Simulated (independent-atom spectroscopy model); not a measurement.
Simulated ion backscattering from a thin film (Rutherford cross sections with L'Ecuyer screening, mean atomic weights, no energy loss or resonances); ideal resolution, and atoms about as light as the ion give no peak. Conditions: 2 MeV ⁴He ions, scattering angle 120°.

Question: Which composition gives this spectrum?

```csv
energy (keV),relative intensity
1757,46.7
1820,100.0
```

In this model the signal per atom, relative to the largest, is 0.623 for the peak at 1757, 1.00 for the peak at 1820.

A. NbTe₄
B. NbTe₂
C. Nb₅Te₄
D. Nb₃Te₄

Answer: D. Assignments: 1757 Nb, 1820 Te. Intensity over signal per atom gives Nb 46.7/0.623 ≈ 75, Te 100.0/1.00 ≈ 100, in the ratio 3 : 4.
